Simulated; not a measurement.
How much do the gradients of AgBr with Na replacing Ag depend on the method?

Cell: a supercell of AgBr (rock salt type, Fm-3m) built from a Materials Project structure (computed, not necessarily an observed phase), with the ions relaxed around the defect (PBE).

```cif
data_NaAg26Br27
_symmetry_space_group_name_H-M 'Fm-3m'
_symmetry_Int_Tables_number 225
_cell_length_a 17.3530
_cell_length_b 17.3530
_cell_length_c 17.3530
_cell_angle_alpha 90.000
_cell_angle_beta 90.000
_cell_angle_gamma 90.000
loop_
_atom_site_label
_atom_site_type_symbol
_atom_site_symmetry_multiplicity
_atom_site_Wyckoff_symbol
_atom_site_fract_x
_atom_site_fract_y
_atom_site_fract_z
Na Na 4 a 0.0000 0.0000 0.0000
Ag2 Ag 48 h 0.1666 0.1666 0.0000
Ag5 Ag 32 f 0.3333 0.1667 0.1667
Ag15 Ag 24 e 0.5000 0.5000 0.3344
Br28 Br 32 f 0.1667 0.1667 0.1667
Br30 Br 24 e 0.5000 0.5000 0.1695
Br32 Br 48 i 0.5000 0.3331 0.3331
Br41 Br 4 b 0.5000 0.5000 0.5000
```

One atom of each set is listed; the run and its k-mesh use a cell of 54 atoms with edges of 12.27, 12.27, 12.27 Å.

First run. All values are calculated (DFT, PBE, plane waves and PAW, scalar-relativistic, 420 eV cutoff, Γ-centred 2×2×2 k-points, Fermi–Dirac smearing 0.01 eV), not measured.

```json
{"site": "Na", "V_zz (10²¹ V/m²)": "0.00", "η": "–"}
{"site": "Ag2", "V_zz (10²¹ V/m²)": "0.11", "η": "0.95"}
{"site": "Ag5", "V_zz (10²¹ V/m²)": "0.026", "η": "0.00"}
{"site": "Ag15", "V_zz (10²¹ V/m²)": "-0.50", "η": "0.00"}
{"site": "Br28", "V_zz (10²¹ V/m²)": "0.18", "η": "0.00"}
{"site": "Br30", "V_zz (10²¹ V/m²)": "-5.99", "η": "0.00"}
{"site": "Br32", "V_zz (10²¹ V/m²)": "-0.55", "η": "0.23"}
```

Second run. The same atoms and settings, except that the functional is r2SCAN and the cutoff is 500 eV.

(1) Given the first result, estimate the second.

## Answers

(1) 

```csv
site,V_zz,η,change of V_zz
Na,0.00,–,0.00
Ag2,-0.13,0.94,–
Ag5,0.030,0.00,0.00
Ag15,-0.54,0.00,-0.04
Br28,0.16,0.00,-0.02
Br30,-5.07,0.00,+0.92
Br32,-0.51,0.21,+0.04
```

The largest change of V_zz along a kept axis is on Br30, from -5.99 to -5.07. In per cent, |V_zz| changes by -15 to -6 on Br (all sites that start above 0.5). On Ag2 the largest principal value lies along another axis in the second run, so the two V_zz can't be compared directly. Other sites without a gradient aren't listed.

The defect repeats with the cell of 54 atoms, so it feels its images: sites between two images don't show the values beside a lone defect, and zeros or small values of η there can come from the images' arrangement. The relaxation keeps the site symmetry m-3m of the start, so the impurity can't leave its site; a start off the site could end lower.
For the first run: Without spin–orbit coupling (the program notes it for Ag) the gradients can shift by some per cent, and by up to a factor of two, as the program warns. With a gap of 0.7 eV on this mesh, small gradients can still move by 0.1 × 10²¹ V/m² or more as the k-mesh gets denser.
For the second run: Without spin–orbit coupling (the program notes it for Ag) the gradients can shift by some per cent, and by up to a factor of two, as the program warns.

Timing: of two timed runs behind this (inputs of 54 atoms), the shorter took 69 s of wall time and the longer 71 s, on 4 threads of Intel Xeon Platinum 8375C (Ice Lake). Launch command: `dft run input.yaml --threads 4 --pin off --max-ram 8192MiB --backend cpu --events-out ev --progress --plain --runs-dir out`. The hosts were shared with other jobs. The program was a development build.
